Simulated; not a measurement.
**Regular-solution view of (In,Al) in the structure of InAs**

Level of theory: DFT PBE, scalar-relativistic, plane waves, PAW. Settings: 420 eV cutoff, 10×10×10 k-mesh, Gaussian smearing of 0.10 eV, no spin polarisation.

The relaxed crystal:

```yaml
crystal:
  lattice:
    - [0.00000, 3.09420, -3.09420]
    - [-6.18840, 0.00000, 0.00000]
    - [3.09420, 3.09420, 6.18840]
  atoms:
    - { symbol: In, position: [0.50000, 0.75000, 0.00000] }
    - { symbol: In, position: [0.16667, 0.41667, 0.33333] }
    - { symbol: In, position: [0.83333, 0.08333, 0.66667] }
    - { symbol: As, position: [0.33333, 0.33333, 0.66667] }
    - { symbol: As, position: [0.00000, 0.00000, 0.00000] }
    - { symbol: As, position: [0.66667, 0.66667, 0.33333] }
```

Al takes some of the 3 In sites (atoms counted from 1 above); cell and atoms relax within the symmetry of each ordered start. Mixing energies are taken at zero smearing, per mixed site, over the two end members in this structure (F-43m (216); 29.62 and 23.53 Å³/atom), which needn't be the usual structure of either.

The lowest cell of each fraction:

| x(Al) | sites with Al | ΔH (meV/site) |
| --- | --- | --- |
| 0.333 | 1 | 16.9 |
| 0.667 | 2 3 | 14.6 |

Q: Read these as a regular solution, ΔH = Ω x(1 − x). What Ω does each fraction give, and does one Ω describe them?

A:
```tsv
x(Al)	x(1 − x)	Ω (meV)	ideal entropy (k_B/site)
0.333	0.2222	76	0.637
0.667	0.2222	66	0.637
```

A least-squares fit gives Ω = 71 meV. The values lie close, so the parabola is a fair summary.

Q: What does that say about mixing at finite temperature?

A: Ω > 0 means a miscibility gap at low temperature. With ideal entropy the free energy Ωx(1 − x) + k_BT[x ln x + (1 − x) ln(1 − x)] loses its double well at T_c = Ω/2k_B = 410 K. At 1000 K the spinodal, x(1 − x) = k_BT/2Ω, has no solution, so the solution is stable at all fractions. The end members differ by 7.4 % in mean lattice spacing, so strain energy is a likely large part of Ω. The estimate takes small ordered cells for a random alloy and leaves out vibrations, short-range order, melting and other structures, so it gives a scale, not a phase diagram.

Cost: 4 runs of about 11 core-minutes in all, on Intel Xeon 6975P-C (Granite Rapids) (shared hosts).